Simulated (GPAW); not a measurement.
Set up this calculation in GPAW 26.7.0, as an ASE script.

| Property | Result |
| --- | --- |
| Task | band structure |
| Functional | r2SCAN |
| Potentials or basis | GPAW PAW data sets (gpaw-data 1.2.1) |
| Cutoff | 600 eV |
| Basis | pw |
| k mesh | 5 × 5 × 5 |
| Occupations | fermi-dirac, width 0.05 eV |
| Spin | collinear spin, ferromagnetic start, spin-orbit coupling |
| Starting moments | [0.0, 0.0, 0.0, 1.732] μB |
| Maxiter | 150 |
| Band path | GXMGRX,MR |
| Band points | 60 |
| spin axis theta (degrees) | 0 |
| spin axis phi (degrees) | 0 |
| Soc after scf | second variation without the xc potential |

The system is FePt3 (Isoferroplatinum).

```
Pt Fe
1.0
     3.86400    0.00000    0.00000
     0.00000    3.86400    0.00000
     0.00000    0.00000    3.86400
Pt Fe
3 1
Direct
  0.50000 0.50000 0.00000
  0.50000 0.00000 0.50000
  0.00000 0.50000 0.50000
  0.00000 0.00000 0.00000
```

The input as run:

run.py

```python
import numpy as np
from ase import Atoms
from ase.dft.bandgap import bandgap
from ase.io import write
from ase.units import GPa
from gpaw import GPAW, PW
from gpaw.spinorbit import soc_eigenstates

atoms = Atoms(['Pt', 'Pt', 'Pt', 'Fe'],
              cell=[[3.864, 0.0, 0.0],
                    [0.0, 3.864, 0.0],
                    [0.0, 0.0, 3.864]],
              scaled_positions=[[0.5, 0.5, 0.0],
                                [0.5, 0.0, 0.5],
                                [0.0, 0.5, 0.5],
                                [0.0, 0.0, 0.0]],
              pbc=True)
atoms.set_initial_magnetic_moments([0.0, 0.0, 0.0, 1.732])

calc = GPAW(mode=PW(600),
            xc='MGGA_X_R2SCAN+MGGA_C_R2SCAN',
            kpts={'size': (5, 5, 5), 'gamma': True},
            occupations={'name': 'fermi-dirac', 'width': 0.05},
            nbands=49,
            convergence={'density': 1e-05, 'energy': 1e-05},
            maxiter=150,
            txt='gpaw.txt')
atoms.calc = calc
energy = atoms.get_potential_energy()
forces = atoms.get_forces()
stress = atoms.get_stress()
calc.write('gs.gpw')
write('result.traj', atoms)
print(f'Energy: {energy:.6f} eV')
print('Forces (eV/A):')
print(forces.round(4))
print('Stress (GPa):', (stress / GPa).round(3))
print('Moments:', calc.get_magnetic_moments().round(3))
print('Fermi level:', round(calc.get_fermi_level(), 4), 'eV')
print(f'Gap: {bandgap(calc)[0]:.4f} eV, direct: {bandgap(calc, direct=True)[0]:.4f} eV')

path = atoms.cell.bandpath('GXMGRX,MR', npoints=60, eps=1e-4)
bs_calc = calc.fixed_density(kpts=path, symmetry='off', nbands=67,
                             convergence={'bands': 'CBM+6.0', 'eigenstates': 1e-6}, txt='bands.txt')
bs = bs_calc.band_structure()
bs.write('bs.json')
print(f'Gap on the path: {bandgap(bs_calc)[0]:.4f} eV')

soc = soc_eigenstates(bs_calc, theta=0, phi=0, ignore_xc_potential=True)
np.savetxt('soc_bands.dat', soc.eigenvalues(), fmt='%.4f')
mesh = soc_eigenstates('gs.gpw', theta=0, phi=0, ignore_xc_potential=True)
np.savetxt('soc_mesh.dat', mesh.eigenvalues(), fmt='%.4f')
print('Fermi level with spin-orbit coupling:', round(mesh.fermi_level, 4), 'eV')
```

Potentials or basis: GPAW PAW data sets (gpaw-data 1.2.1), pw.

Launch:

```bash
$ OMP_NUM_THREADS=1 python run.py
```

Results of the run:

The pressure is 6.6 GPa and the band gap along the path is none (metal or under the smearing width). The net moment is 4.70 μB per cell and the site moments are Pt +0.44; Fe +3.44 μB.

Caveat: spin-orbit coupling was added after a scalar SCF, so levels and gaps hold it while energy, forces, pressure and moments don't; this program's spin-orbit splittings come out too wide for heavy elements; the PAW data sets were made with another functional, which shifts forces and pressure a little.

Run time: 9.2 min on 1 thread of Arm Neoverse V2, on a shared host, peak memory 0.77 GiB.
